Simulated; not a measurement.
# SiF4: single point with PBE

The system is SiF4.

```
Si F
1.0
    -2.67526    2.67036    2.71876
     2.70237   -2.65545    2.73097
     2.67801    2.65820   -2.70385
Si F
1 4
Direct
  0.01900 0.00634 0.97946
  0.32750 0.34149 0.32796
  0.64654 0.99518 0.99543
  0.99511 0.94608 0.63028
  0.01185 0.71091 0.06687
```

```yaml
Program: an electronic-structure code
Task: single point
Functional: PBE
Potentials_or_basis: built-in PAW
Cutoff: 350 eV
Density_cutoff: 1400 eV
k_mesh: 7 × 7 × 7
Occupations: fermi-dirac, width 0.05 eV
Spin: no spin polarisation
```

| Quantity | Value |
| --- | --- |
| Pressure | 1.9 GPa |
| Largest force | 5.721 eV/Å |
| Band gap on the k mesh | 6.75 eV, indirect (least direct gap 6.98 eV) |

Forces on the atoms (eV/Å):
```
Si   3.996 -0.256 -4.087
F    0.246 -0.043  0.955
F   -1.777  1.067  2.327
F   -1.098 -1.226  1.127
F   -1.367  0.458 -0.322
```

Stress tensor (GPa, compression positive):
```
 2.70  4.84  4.44
 4.84  2.66 -6.13
 4.44 -6.13  0.24
```

Levels at points of the mesh, in eV from the valence-band top:
```
           k point  band 12  band 13  band 14  band 15  band 16  band 17  band 18  band 19  band 20
(0.00, 0.00, 0.00)    -1.53    -1.16    -1.08    -0.36    -0.23     6.75    11.96    12.57    12.90
```

Wall time 12 s on 2 threads of Arm Neoverse V1 (shared host), peak memory 0.47 GiB.

Caveat: odd divisions of the mesh miss points on the zone boundary, where band edges often lie, so the gap on the mesh can be too wide; the pressure holds a Pulay correction of +8.5 GPa for the finite cutoff; forces of over 1 eV/Å show positions far from the minimum, so gaps and moduli don't describe the material at rest; the cutoff lies under the one recommended for these potentials. A k mesh can miss the band edges.
